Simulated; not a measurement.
**Be3N2: checks on the settings of a gradient run**

More tests of how the quadrupolar parameters of Be3N2 respond to changes of cell, atoms or settings. The cell is a COD entry. Its positions were relaxed in an earlier run. Planned: a check of width with method.

Program: an electronic-structure code. Level of theory: DFT, PBE, plane-wave PAW, default files, scalar-relativistic, as far as a step names no other. These are calculated values, not measurements.

1 further run of the same task is left out (it didn't finish).

**1. The system as given**

It takes space group Ia-3 (No. 206, cubic). Conventional cell: a = 8.145 Å, b = 8.145 Å, c = 8.145 Å, α = 90.00°, β = 90.00°, γ = 90.00°. Around Be (site symmetry 1) lie 4 N at 1.70 to 1.79 Å. N (site symmetry 2) is surrounded by 6 Be at 1.70 to 1.79 Å. Around N (site symmetry -3) lie 6 Be at 1.75 Å.

Structure file:

```cif
data_structure
_symmetry_space_group_name_H-M 'P 1'
_symmetry_Int_Tables_number 1
_cell_length_a 7.0539
_cell_length_b 7.0539
_cell_length_c 7.0539
_cell_angle_alpha 109.471
_cell_angle_beta 109.471
_cell_angle_gamma 109.471
_cell_volume 270.19
loop_
_atom_site_label
_atom_site_type_symbol
_atom_site_fract_x
_atom_site_fract_y
_atom_site_fract_z
_atom_site_occupancy
Be1 Be 0.52553 0.76617 0.53171 1
Be2 Be 0.73447 0.99382 0.96829 1
Be3 Be 0.97447 0.50618 0.24064 1
Be4 Be 0.76553 0.73383 0.25936 1
Be5 Be 0.53171 0.52553 0.76617 1
Be6 Be 0.96829 0.73447 0.99382 1
Be7 Be 0.24064 0.97447 0.50618 1
Be8 Be 0.25936 0.76553 0.73383 1
Be9 Be 0.76617 0.53171 0.52553 1
Be10 Be 0.99382 0.96829 0.73447 1
Be11 Be 0.50618 0.24064 0.97447 1
Be12 Be 0.73383 0.25936 0.76553 1
Be13 Be 0.47447 0.23383 0.46829 1
Be14 Be 0.26553 0.00618 0.03171 1
Be15 Be 0.02553 0.49382 0.75936 1
Be16 Be 0.23447 0.26617 0.74064 1
Be17 Be 0.46829 0.47447 0.23383 1
Be18 Be 0.03171 0.26553 0.00618 1
Be19 Be 0.75936 0.02553 0.49382 1
Be20 Be 0.74064 0.23447 0.26617 1
Be21 Be 0.23383 0.46829 0.47447 1
Be22 Be 0.00618 0.03171 0.26553 1
Be23 Be 0.49382 0.75936 0.02553 1
Be24 Be 0.26617 0.74064 0.23447 1
N1 N 0.25000 0.22903 0.97903 1
N2 N 0.75000 0.27097 0.52097 1
N3 N 0.97903 0.25000 0.22903 1
N4 N 0.52097 0.75000 0.27097 1
N5 N 0.22903 0.97903 0.25000 1
N6 N 0.27097 0.52097 0.75000 1
N7 N 0.75000 0.77097 0.02097 1
N8 N 0.25000 0.72903 0.47903 1
N9 N 0.02097 0.75000 0.77097 1
N10 N 0.47903 0.25000 0.72903 1
N11 N 0.77097 0.02097 0.75000 1
N12 N 0.72903 0.47903 0.25000 1
N13 N 0.50000 0.50000 0.50000 1
N14 N 0.50000 0.00000 0.00000 1
N15 N 0.00000 0.50000 0.00000 1
N16 N 0.00000 0.00000 0.50000 1
```

The earlier run gave: gap on the mesh 3.34 eV, largest force 0.022 eV/Å, pressure 0.6 GPa.

Site by site (atoms counted from 1):

```tsv
site	atoms	first shell	V_zz (10²¹ V/m²)	η	C_Q (MHz)
Be	1, 2, 3, 4, …	4 N at 1.70–1.79 Å; also 4 N at 3.18–3.32 Å	0.27	0.96	0.349 (⁹Be)
N25	25, 26, 27, 28, …	6 Be at 1.70–1.79 Å	0.61	0.37	0.302 (¹⁴N)
N37	37, 38, 39, 40	6 Be at 1.75 Å	-1.26	0.00	-0.623 (¹⁴N)
```

C_Q = eQV_zz/h, which is 24.18 MHz for Q = 1 b and V_zz = 10²¹ V/m²; η = (V_xx − V_yy)/V_zz. Nuclear quadrupole moments: year-2017 set (Pyykkö).

**2. A check on settings: scf.occupations.width removed, scf.occupations.method = tetrahedron**

File input.yaml:

```yaml
crystal:
  lattice:
    - [-4.07259, 4.07259, 4.07259]
    - [4.07259, -4.07259, 4.07259]
    - [4.07259, 4.07259, -4.07259]
  atoms:
    - { symbol: Be, position: [0.5255271984, 0.7661718692, 0.5317063411] }
    - { symbol: Be, position: [0.7344655281, 0.9938208573, 0.9682936589] }
    - { symbol: Be, position: [0.9744728016, 0.5061791427, 0.2406446708] }
    - { symbol: Be, position: [0.7655344719, 0.7338281308, 0.2593553292] }
    - { symbol: Be, position: [0.5317063411, 0.5255271984, 0.7661718692] }
    - { symbol: Be, position: [0.9682936589, 0.7344655281, 0.9938208573] }
    - { symbol: Be, position: [0.2406446708, 0.9744728016, 0.5061791427] }
    - { symbol: Be, position: [0.2593553292, 0.7655344719, 0.7338281308] }
    - { symbol: Be, position: [0.7661718692, 0.5317063411, 0.5255271984] }
    - { symbol: Be, position: [0.9938208573, 0.9682936589, 0.7344655281] }
    - { symbol: Be, position: [0.5061791427, 0.2406446708, 0.9744728016] }
    - { symbol: Be, position: [0.7338281308, 0.2593553292, 0.7655344719] }
    - { symbol: Be, position: [0.4744728016, 0.2338281308, 0.4682936589] }
    - { symbol: Be, position: [0.2655344719, 0.0061791427, 0.0317063411] }
    - { symbol: Be, position: [0.0255271984, 0.4938208573, 0.7593553292] }
    - { symbol: Be, position: [0.2344655281, 0.2661718692, 0.7406446708] }
    - { symbol: Be, position: [0.4682936589, 0.4744728016, 0.2338281308] }
    - { symbol: Be, position: [0.0317063411, 0.2655344719, 0.0061791427] }
    - { symbol: Be, position: [0.7593553292, 0.0255271984, 0.4938208573] }
    - { symbol: Be, position: [0.7406446708, 0.2344655281, 0.2661718692] }
    - { symbol: Be, position: [0.2338281308, 0.4682936589, 0.4744728016] }
    - { symbol: Be, position: [0.0061791427, 0.0317063411, 0.2655344719] }
    - { symbol: Be, position: [0.4938208573, 0.7593553292, 0.0255271984] }
    - { symbol: Be, position: [0.2661718692, 0.7406446708, 0.2344655281] }
    - { symbol: "N", position: [0.25, 0.2290328604, 0.9790328604] }
    - { symbol: "N", position: [0.75, 0.2709671396, 0.5209671396] }
    - { symbol: "N", position: [0.9790328604, 0.25, 0.2290328604] }
    - { symbol: "N", position: [0.5209671396, 0.75, 0.2709671396] }
    - { symbol: "N", position: [0.2290328604, 0.9790328604, 0.25] }
    - { symbol: "N", position: [0.2709671396, 0.5209671396, 0.75] }
    - { symbol: "N", position: [0.75, 0.7709671396, 0.0209671396] }
    - { symbol: "N", position: [0.25, 0.7290328604, 0.4790328604] }
    - { symbol: "N", position: [0.0209671396, 0.75, 0.7709671396] }
    - { symbol: "N", position: [0.4790328604, 0.25, 0.7290328604] }
    - { symbol: "N", position: [0.7709671396, 0.0209671396, 0.75] }
    - { symbol: "N", position: [0.7290328604, 0.4790328604, 0.25] }
    - { symbol: "N", position: [0.5, 0.5, 0.5] }
    - { symbol: "N", position: [0.5, 0.0, 0.0] }
    - { symbol: "N", position: [0.0, 0.5, 0.0] }
    - { symbol: "N", position: [0.0, 0.0, 0.5] }
kpoints:
  mp_grid: { grid: [5, 5, 5] }
scf:
  occupations: { method: tetrahedron }
hamiltonian:
  xc: pbe
  pseudopotentials: { kind: paw }
output:
  forces: true
  stress: true
  populations: true
  efg:
    quadrupole_moments_barn: { Be: 0.05288, "N": 0.02044 }
    contact_densities: true
```

On the command line:

```bash
dft run input.yaml --threads 1 --pin off --max-ram 3072MiB --backend cpu --events-out ev --progress --plain --runs-dir out
```

Log:

```text
Warning: output.forces, output.stress, relax.cell or npt_langevin: where a Kohn–Sham band that disperses or a degenerate level is filled in part under the method tetrahedron, the forces or the stress that this run publishes need not agree with its energy (scf.occupations.method in the input reference, under Limitations); prefer a smearing scheme for the forces or the stress
Warning: RAYON_NUM_THREADS=1 ignored (pool sized by the plan → 1); use --threads N
band count auto-derived: 105 (N_el = 128.0; filled up to band 64; 104 by the electrons, moments and atoms)
Engine: dft, aarch64-unknown-linux-gnu
Pseudopotentials: kind: paw
Pseudopotential: Be, paw, valence charge 2, recommended cutoff 420 eV (normal), Be.paw
Pseudopotential: N, paw, valence charge 5, recommended cutoff 420 eV (normal), N.paw
Functional definition: PBE
  parameter kappa = 0.804
  parameter beta = 0.06672455060314922
  exchange = pbe_x(kappa = kappa, mu = beta*pi^2/3)
  correlation = pbe_c(beta = beta)
Crystal: 40 atoms, lattice volume = 270.192 Å³
Basis set: ecut = 420 eV, 5281 PW (Γ), exchange–correlation on 96×96×96 points (8 copies of the dense FFT grid, shifted against one another)
Bands: 105, of which v1, the nominal top of the filled ones, is band 64 counted from 1 (63 counted from 0)
Symmetry: 24 space group operations
Space group: Ia-3 (ITA 206), of the structure as read, at distance tolerance 6.5e-5 Å
k-points: 11 of 125
Non-local potential: Be, projectors of the file, l = 0: 2, l = 1: 2, l = 2: 1
Non-local potential: N, projectors of the file, l = 0: 2, l = 1: 2, l = 2: 1
PAW form: soft (Blöchl's): semilocal exchange-correlation on the pseudo side does not see the compensation charge
PAW one-centre angular grid: Be, 110 points (default); XC on 64 Gauss nodes
PAW one-centre angular grid: N, 110 points (default); XC on 64 Gauss nodes
Initial density: superposition of atomic densities (neutral atoms: chi_scale 0, normalization atom), corrected by the library's trained network
Initial wavefunctions: pseudopotential atomic-orbital guess
Functional: x = pbe(κ = 0.804, μ = 0.2195149727645171), c = pbe(β = 0.06672455060314922)
SCF iter   1: F=—  HF=-8412.677099 eV  |F-HF|=—  |Δ(HF+E_count)|=         —  Δρ=2.25e-3  dr2=1.47e-2  ethr=1.77e-3  ⟨swp⟩=7.7  Hψ=6356  notcnv=0  defer=284
preconditioner: auto → Resta (q_TF=auto, 2.409 Å⁻¹)  ε∞=3.8  [insulator: Δε(μ)=3.354 eV  Ē_g=15.407 eV  n_scr=54 (ndim 8)  ℏωp=25.6 eV  f_vac=0.000  ε∞_Penn≈3.8]
SCF iter   2: F=—  HF=-8412.671219 eV  |F-HF|=—  |Δ(HF+E_count)|=   5.88e-3  Δρ=1.10e-3  dr2=2.56e-3  ethr=1.15e-5  ⟨swp⟩=2.8  Hψ=2103  notcnv=0  defer=387
SCF iter   3: F=—  HF=-8412.670431 eV  |F-HF|=—  |Δ(HF+E_count)|=   7.88e-4  Δρ=3.68e-4  dr2=5.06e-4  ethr=2.00e-6  ⟨swp⟩=3.2  Hψ=1537  notcnv=0  defer=387
SCF iter   4: F=—  HF=-8412.670288 eV  |F-HF|=—  |Δ(HF+E_count)|=   1.43e-4  Δρ=7.69e-5  dr2=1.32e-5  ethr=3.95e-7  ⟨swp⟩=2.2  Hψ=1404  notcnv=0  defer=387
SCF iter   5: F=—  HF=-8412.669668 eV  |F-HF|=—  |Δ(HF+E_count)|=   6.21e-4  Δρ=3.78e-5  dr2=3.13e-6  ethr=1.03e-8  ⟨swp⟩=2.4  Hψ=1530  notcnv=0  defer=387
SCF iter   6: F=-8412.669667 eV  HF=-8412.669667 eV  |F-HF|=1.52e-8  |Δ(HF+E_count)|=   5.78e-7  Δρ=6.02e-6  dr2=8.16e-8  ethr=7.81e-11  ⟨swp⟩=12.7  Hψ=7734  notcnv=0
SCF 1 converged in 6 iterations: F = -8412.669667 eV  dr2 = 8.16e-8
SCF converged after 6 iterations
Stability not checked: this state was not tested for a lower state beside it, because cold or Methfessel-Paxton smearing, or corrected tetrahedra, fill the levels in a way that the test cannot read (fill_not_monotonic; see scf.lower_state_search)
Free energy (F): -8412.669667 eV
Harris-Foulkes:  -8412.669667 eV  (|F-HF|=1.52e-8)
Internal energy: -8412.669667 eV  (E = F + TS)
E sigma→0 (E₀):  -8412.669667 eV
Fermi energy:    7.937903 eV
--- Per-component energies (eV) ---
[... 14 lines left out ...]
--- Forces (eV/Å), atoms counted from 1 ---
  atom   1  Be    -0.00100222     0.01737184     0.01308500
  atom   2  Be     0.00100222    -0.01737184     0.01308500
  atom   3  Be    -0.00100222    -0.01737184    -0.01308500
  atom   4  Be     0.00100222     0.01737184    -0.01308500
  atom   5  Be     0.01308500    -0.00100222     0.01737184
  atom   6  Be     0.01308500     0.00100222    -0.01737184
  atom   7  Be    -0.01308500    -0.00100222    -0.01737184
  atom   8  Be    -0.01308500     0.00100222     0.01737184
  atom   9  Be     0.01737184     0.01308500    -0.00100222
  atom  10  Be    -0.01737184     0.01308500     0.00100222
  atom  11  Be    -0.01737184    -0.01308500    -0.00100222
  atom  12  Be     0.01737184    -0.01308500     0.00100222
  atom  13  Be     0.00100222    -0.01737184    -0.01308500
  atom  14  Be    -0.00100222     0.01737184    -0.01308500
  atom  15  Be     0.00100222     0.01737184     0.01308500
  atom  16  Be    -0.00100222    -0.01737184     0.01308500
  atom  17  Be    -0.01308500     0.00100222    -0.01737184
  atom  18  Be    -0.01308500    -0.00100222     0.01737184
  atom  19  Be     0.01308500     0.00100222     0.01737184
  atom  20  Be     0.01308500    -0.00100222    -0.01737184
  atom  21  Be    -0.01737184    -0.01308500     0.00100222
  atom  22  Be     0.01737184    -0.01308500    -0.00100222
  atom  23  Be     0.01737184     0.01308500     0.00100222
  atom  24  Be    -0.01737184     0.01308500    -0.00100222
  atom  25  N      0.01738426    -0.00000000     0.00000000
  atom  26  N     -0.01738426     0.00000000     0.00000000
  atom  27  N      0.00000000     0.01738426     0.00000000
  atom  28  N     -0.00000000    -0.01738426     0.00000000
  atom  29  N     -0.00000000     0.00000000     0.01738426
  atom  30  N     -0.00000000     0.00000000    -0.01738426
  atom  31  N     -0.01738426     0.00000000    -0.00000000
  atom  32  N      0.01738426     0.00000000    -0.00000000
  atom  33  N     -0.00000000    -0.01738426    -0.00000000
  atom  34  N      0.00000000     0.01738426    -0.00000000
  atom  35  N     -0.00000000     0.00000000    -0.01738426
  atom  36  N      0.00000000    -0.00000000     0.01738426
  atom  37  N      0.00000000     0.00000000    -0.00000000
  atom  38  N     -0.00000000    -0.00000000     0.00000000
  atom  39  N      0.00000000    -0.00000000    -0.00000000
  atom  40  N      0.00000000    -0.00000000    -0.00000000
  max |Σ_I F_I| component: 2.14e-17 eV/Å
--- Stress (GPa, compression-positive) ---
        0.582099      -0.000000       0.000000
       -0.000000       0.582099       0.000000
       -0.000000       0.000000       0.582099
  P = ⅓ Tr σ = 0.5821 GPa (5.821 kbar)
--- PAW observables at the nuclei: V_zz in 10²¹ V/m², potentials from the cell's mean, atoms counted from 1 ---
  atom   1  Be V_zz =    +0.273240   η = 0.9570   by run symmetry: allowed   C_q = +0.3494 MHz
            electrostatic potential = -244.180333 V   contact ρ = 238.602113 e/Å³
  atom   2  Be V_zz =    +0.273240   η = 0.9570   by run symmetry: allowed   C_q = +0.3494 MHz
            electrostatic potential = -244.180333 V   contact ρ = 238.602113 e/Å³
  atom   3  Be V_zz =    +0.273240   η = 0.9570   by run symmetry: allowed   C_q = +0.3494 MHz
            electrostatic potential = -244.180333 V   contact ρ = 238.602113 e/Å³
  atom   4  Be V_zz =    +0.273240   η = 0.9570   by run symmetry: allowed   C_q = +0.3494 MHz
            electrostatic potential = -244.180333 V   contact ρ = 238.602113 e/Å³
  atom   5  Be V_zz =    +0.273240   η = 0.9570   by run symmetry: allowed   C_q = +0.3494 MHz
            electrostatic potential = -244.180333 V   contact ρ = 238.602113 e/Å³
  atom   6  Be V_zz =    +0.273240   η = 0.9570   by run symmetry: allowed   C_q = +0.3494 MHz
            electrostatic potential = -244.180333 V   contact ρ = 238.602113 e/Å³
  atom   7  Be V_zz =    +0.273240   η = 0.9570   by run symmetry: allowed   C_q = +0.3494 MHz
            electrostatic potential = -244.180333 V   contact ρ = 238.602113 e/Å³
  atom   8  Be V_zz =    +0.273240   η = 0.9570   by run symmetry: allowed   C_q = +0.3494 MHz
            electrostatic potential = -244.180333 V   contact ρ = 238.602113 e/Å³
  atom   9  Be V_zz =    +0.273240   η = 0.9570   by run symmetry: allowed   C_q = +0.3494 MHz
            electrostatic potential = -244.180333 V   contact ρ = 238.602113 e/Å³
  atom  10  Be V_zz =    +0.273240   η = 0.9570   by run symmetry: allowed   C_q = +0.3494 MHz
            electrostatic potential = -244.180333 V   contact ρ = 238.602113 e/Å³
  atom  11  Be V_zz =    +0.273240   η = 0.9570   by run symmetry: allowed   C_q = +0.3494 MHz
            electrostatic potential = -244.180333 V   contact ρ = 238.602113 e/Å³
  atom  12  Be V_zz =    +0.273240   η = 0.9570   by run symmetry: allowed   C_q = +0.3494 MHz
            electrostatic potential = -244.180333 V   contact ρ = 238.602113 e/Å³
  atom  13  Be V_zz =    +0.273240   η = 0.9570   by run symmetry: allowed   C_q = +0.3494 MHz
            electrostatic potential = -244.180333 V   contact ρ = 238.602113 e/Å³
  atom  14  Be V_zz =    +0.273240   η = 0.9570   by run symmetry: allowed   C_q = +0.3494 MHz
            electrostatic potential = -244.180333 V   contact ρ = 238.602113 e/Å³
  atom  15  Be V_zz =    +0.273240   η = 0.9570   by run symmetry: allowed   C_q = +0.3494 MHz
            electrostatic potential = -244.180333 V   contact ρ = 238.602113 e/Å³
  atom  16  Be V_zz =    +0.273240   η = 0.9570   by run symmetry: allowed   C_q = +0.3494 MHz
            electrostatic potential = -244.180333 V   contact ρ = 238.602113 e/Å³
  atom  17  Be V_zz =    +0.273240   η = 0.9570   by run symmetry: allowed   C_q = +0.3494 MHz
            electrostatic potential = -244.180333 V   contact ρ = 238.602113 e/Å³
  atom  18  Be V_zz =    +0.273240   η = 0.9570   by run symmetry: allowed   C_q = +0.3494 MHz
            electrostatic potential = -244.180333 V   contact ρ = 238.602113 e/Å³
  atom  19  Be V_zz =    +0.273240   η = 0.9570   by run symmetry: allowed   C_q = +0.3494 MHz
            electrostatic potential = -244.180333 V   contact ρ = 238.602113 e/Å³
  atom  20  Be V_zz =    +0.273240   η = 0.9570   by run symmetry: allowed   C_q = +0.3494 MHz
            electrostatic potential = -244.180333 V   contact ρ = 238.602113 e/Å³
  atom  21  Be V_zz =    +0.273240   η = 0.9570   by run symmetry: allowed   C_q = +0.3494 MHz
            electrostatic potential = -244.180333 V   contact ρ = 238.602113 e/Å³
  atom  22  Be V_zz =    +0.273240   η = 0.9570   by run symmetry: allowed   C_q = +0.3494 MHz
            electrostatic potential = -244.180333 V   contact ρ = 238.602113 e/Å³
  atom  23  Be V_zz =    +0.273240   η = 0.9570   by run symmetry: allowed   C_q = +0.3494 MHz
            electrostatic potential = -244.180333 V   contact ρ = 238.602113 e/Å³
  atom  24  Be V_zz =    +0.273240   η = 0.9570   by run symmetry: allowed   C_q = +0.3494 MHz
            electrostatic potential = -244.180333 V   contact ρ = 238.602113 e/Å³
  atom  25  N  V_zz =    +0.611538   η = 0.3675   by run symmetry: allowed   C_q = +0.3022 MHz
            electrostatic potential = -515.643118 V   contact ρ = 1411.601408 e/Å³
  atom  26  N  V_zz =    +0.611538   η = 0.3675   by run symmetry: allowed   C_q = +0.3022 MHz
            electrostatic potential = -515.643118 V   contact ρ = 1411.601408 e/Å³
  atom  27  N  V_zz =    +0.611538   η = 0.3675   by run symmetry: allowed   C_q = +0.3022 MHz
            electrostatic potential = -515.643118 V   contact ρ = 1411.601408 e/Å³
  atom  28  N  V_zz =    +0.611538   η = 0.3675   by run symmetry: allowed   C_q = +0.3022 MHz
            electrostatic potential = -515.643118 V   contact ρ = 1411.601408 e/Å³
  atom  29  N  V_zz =    +0.611538   η = 0.3675   by run symmetry: allowed   C_q = +0.3022 MHz
            electrostatic potential = -515.643118 V   contact ρ = 1411.601408 e/Å³
  atom  30  N  V_zz =    +0.611538   η = 0.3675   by run symmetry: allowed   C_q = +0.3022 MHz
            electrostatic potential = -515.643118 V   contact ρ = 1411.601408 e/Å³
  atom  31  N  V_zz =    +0.611538   η = 0.3675   by run symmetry: allowed   C_q = +0.3022 MHz
            electrostatic potential = -515.643118 V   contact ρ = 1411.601408 e/Å³
  atom  32  N  V_zz =    +0.611538   η = 0.3675   by run symmetry: allowed   C_q = +0.3022 MHz
            electrostatic potential = -515.643118 V   contact ρ = 1411.601408 e/Å³
  atom  33  N  V_zz =    +0.611538   η = 0.3675   by run symmetry: allowed   C_q = +0.3022 MHz
            electrostatic potential = -515.643118 V   contact ρ = 1411.601408 e/Å³
  atom  34  N  V_zz =    +0.611538   η = 0.3675   by run symmetry: allowed   C_q = +0.3022 MHz
            electrostatic potential = -515.643118 V   contact ρ = 1411.601408 e/Å³
  atom  35  N  V_zz =    +0.611538   η = 0.3675   by run symmetry: allowed   C_q = +0.3022 MHz
            electrostatic potential = -515.643118 V   contact ρ = 1411.601408 e/Å³
  atom  36  N  V_zz =    +0.611538   η = 0.3675   by run symmetry: allowed   C_q = +0.3022 MHz
            electrostatic potential = -515.643118 V   contact ρ = 1411.601408 e/Å³
  atom  37  N  V_zz =    -1.260513   η = 0.0000   by run symmetry: allowed   C_q = -0.6230 MHz
            electrostatic potential = -515.621125 V   contact ρ = 1411.587926 e/Å³
  atom  38  N  V_zz =    -1.260513   η = 0.0000   by run symmetry: allowed   C_q = -0.6230 MHz
            electrostatic potential = -515.621125 V   contact ρ = 1411.587926 e/Å³
  atom  39  N  V_zz =    -1.260513   η = 0.0000   by run symmetry: allowed   C_q = -0.6230 MHz
            electrostatic potential = -515.621125 V   contact ρ = 1411.587926 e/Å³
  atom  40  N  V_zz =    -1.260513   η = 0.0000   by run symmetry: allowed   C_q = -0.6230 MHz
            electrostatic potential = -515.621125 V   contact ρ = 1411.587926 e/Å³
--- Band table (eV; the first three rows and the last of 11) ---
[... 4 lines left out ...]
--- Löwdin populations: 40 sites ---
  site symbol       q [e]
[... 40 lines left out ...]
  spilling = 0.049088 (of n_electrons = 128.000000)
```

It took 33 s on 1 thread of Arm Neoverse V1, shared host; peak memory 0.63 GiB.

The run ends with gap on the mesh 3.34 eV, largest force 0.022 eV/Å, pressure 0.6 GPa.

What changed since step 1 (V_zz in 10²¹ V/m²):

| site | atoms | V_zz, PBE relaxed | V_zz, new settings | η, PBE relaxed | η, new settings |
| --- | --- | --- | --- | --- | --- |
| Be | 1, 2, 3, … | 0.27 | 0.27 | 0.96 | 0.96 |
| N25 | 25, 26, 27, … | 0.61 | 0.61 | 0.37 | 0.37 |
| N37 | 37, 38, 39, … | -1.26 | -1.26 | 0.00 | 0.00 |

The sizes of the gradients above 0.15 moved by less than 0.1 % at any site. The free energy stayed within 0.1 meV/atom.

**3. Summary of results**

```
                                                                                   quantity                                                                value
                                                                             state (step 1)  gap on the mesh 3.34 eV, largest force 0.022 eV/Å, pressure 0.6 GPa
                                                           V_zz by site, step 1 (10²¹ V/m²)                                         Be 0.27, N25 0.61, N37 -1.26
                                                                largest C_Q in size, step 1                                                0.623 MHz, ¹⁴N at N37
step 2 (scf.occupations.width removed, scf.occupations.method = tetrahedron) against step 1                                          less than 0.1 % at any site
```

Site N37 (6 Be at 1.75 Å) carries the largest gradient.

These are semilocal Kohn-Sham gaps, which aren't the measured quantity. Such gaps usually fall short of the measured ones.
